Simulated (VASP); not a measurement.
**K2PdBr4: single point with PBEsol**

Crystal: K2PdBr4.

```
Pd Br K
1.0
     7.40900    0.00000    0.00000
     0.00000    7.40900    0.00000
     0.00000    0.00000    4.30900
Pd Br K
1 4 2
Direct
  0.00000 0.00000 0.00000
  0.23323 0.76677 0.00000
  0.76677 0.76677 0.00000
  0.76677 0.23323 0.00000
  0.23323 0.23323 0.00000
  0.00000 0.50000 0.50000
  0.50000 0.00000 0.50000
```

| Quantity | Value |
| --- | --- |
| Program | VASP 6.6.1 |
| Task | single point |
| Functional | PBEsol |
| Potentials or basis | VASP PAW PBE potentials, release 64 (Pd_GW, Br_GW, K_sv_GW) |
| Cutoff | 550 eV |
| k mesh | 4 × 4 × 6 |
| Occupations | gaussian, width 0.02 eV |
| Spin | no spin polarisation |
| Further INCAR settings | ALGO = Fast; EDIFF = 1.00e-06; NBANDS = 37 |

- Pressure: -0.5 GPa
- Largest force: 0.116 eV/Å
- Band gap on the k mesh: 1.12 eV, indirect (least direct gap 1.15 eV)

Forces in eV/Å, atoms in the order of the input:
```
Pd   0.000  0.000  0.000
Br  -0.082  0.082  0.000
Br   0.082  0.082  0.000
Br   0.082 -0.082  0.000
Br  -0.082 -0.082  0.000
K    0.000  0.000  0.000
K    0.000  0.000  0.000
```

Stress tensor (GPa, compression positive):
```
-0.68  0.00  0.00
 0.00 -0.68  0.00
 0.00  0.00 -0.21
```

Levels at points of the mesh, in eV from the valence-band top:
| k point | band 24 | band 25 | band 26 | band 27 | band 28 | band 29 | band 30 | band 31 | band 32 | band 33 |
| --- | --- | --- | --- | --- | --- | --- | --- | --- | --- | --- |
| (0.00, 0.00, 0.00) | -0.91 | -0.80 | -0.49 | -0.08 | -0.08 | 2.06 | 3.66 | 4.85 | 6.33 | 6.33 |
| (0.50, 0.00, 0.00) | -0.86 | -0.78 | -0.67 | -0.11 | 0.00 | 1.70 | 4.79 | 4.95 | 5.97 | 6.36 |
| (0.50, 0.50, 0.00) | -1.15 | -0.74 | -0.32 | -0.03 | -0.03 | 1.12 | 5.55 | 5.55 | 5.62 | 6.14 |
| (0.00, 0.00, 0.50) | -0.76 | -0.37 | -0.35 | -0.35 | -0.16 | 2.10 | 4.14 | 5.72 | 5.90 | 6.54 |
| (0.50, 0.00, 0.50) | -0.86 | -0.59 | -0.47 | -0.32 | -0.11 | 1.78 | 4.64 | 6.13 | 6.66 | 6.88 |
| (0.50, 0.50, 0.50) | -1.30 | -0.43 | -0.43 | -0.39 | -0.09 | 1.27 | 5.00 | 6.68 | 6.88 | 6.89 |

Wall time 9.7 min on 1 thread of AMD EPYC 7R43 64-Core Processor (Zen 3) (shared host), peak memory 0.46 GiB.

Caveat: the PAW data sets were made with another functional, which shifts forces and pressure a little. A k mesh can miss the band edges.
